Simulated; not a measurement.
Phonons of NiSe

Computed with an electronic-structure code (plane waves, PAW, 420 eV cutoff): PBEsol, scalar-relativistic, collinear spin, Gaussian smearing of 0.15 eV; PAW files: the program's generated set soft_2.

```
Ni Se
1.0
     3.64816    0.00000    0.00000
    -1.82408    3.15940    0.00000
     0.00000    0.00000    5.10428
Ni Se
2 2
Direct
  0.00000 0.00000 0.00000
  0.00000 0.00000 0.50000
  0.33333 0.66667 0.25000
  0.66667 0.33333 0.75000
```

The chain of runs began from a cell as deposited in COD, expanded in volume.

Moments typed, the run going on from the state of an earlier one (μB, in the order of the atoms): 0.05, 0.05, 0.0, 0.0.

The moments died out.

Force constants come from finite displacements in a 2×2×2 supercell (the unit cell's 10×10×8 k-mesh, folded to it); the long-range dipole term is not included. Points in reciprocal vectors of this cell: Γ = (0.000, 0.000, 0.000), M = (0.500, 0.000, 0.000), K = (0.333, 0.333, 0.000), A = (0.000, 0.000, 0.500), L = (0.500, 0.000, 0.500), H = (0.333, 0.333, 0.500).

**Question.** Is the structure dynamically stable along this path, and where does the spectrum end?

**Answer.** Yes: no branch is imaginary beyond numerical noise. The highest frequency is 251 cm⁻¹, at M. Points that don't fit the supercell are interpolated.

Frequencies at the named points (cm⁻¹, imaginary ones negative):
| point | ω (cm⁻¹) |
| --- | --- |
| Γ | 0 0 0 98 98 154 154 156 180 180 185 233 |
| M | 49 78 107 123 133 137 147 160 167 201 204 251 |
| K | 99 106 106 113 113 128 153 153 192 192 200 250 |
| A | 65 65 65 65 140 140 181 181 181 181 196 196 |
| L | 96 96 100 100 143 143 163 163 171 171 224 224 |
| H | 101 101 126 126 136 136 137 137 199 199 211 211 |

**Question.** What does the harmonic approximation give for the vibrational free energy, entropy and heat capacity?

**Answer.** Zero-point energy 27.0 meV/atom.
```
T (K)  F_vib (meV/atom)  S (J/K per mole of atoms)  C_V (J/K per mole of atoms)
  100              22.1                       12.7                         17.4
  200               1.1                       26.9                         22.6
  300             -32.0                       36.3                         23.9
  400             -73.4                       43.3                         24.3
  500            -121.2                       48.7                         24.5
  600            -174.1                       53.2                         24.7
  700            -231.3                       57.0                         24.7
  800            -292.2                       60.3                         24.8
  900            -356.3                       63.3                         24.8
 1000            -423.2                       65.9                         24.8
```

The highest mode, 251 cm⁻¹, is worth 360 K. At 300 K the heat capacity has reached 96 % of the classical limit 3R = 24.9 J/K per mole of atoms: a mode at k_BT already holds 92 % of its classical share, and one at 1.5 k_BT 83 %.

The crystal is a metal or nearly so; low and unstable modes depend on mesh and smearing.

Cost: 22 min on 4 threads of Arm Neoverse V2, on a shared host, peak memory 6.2 GiB.
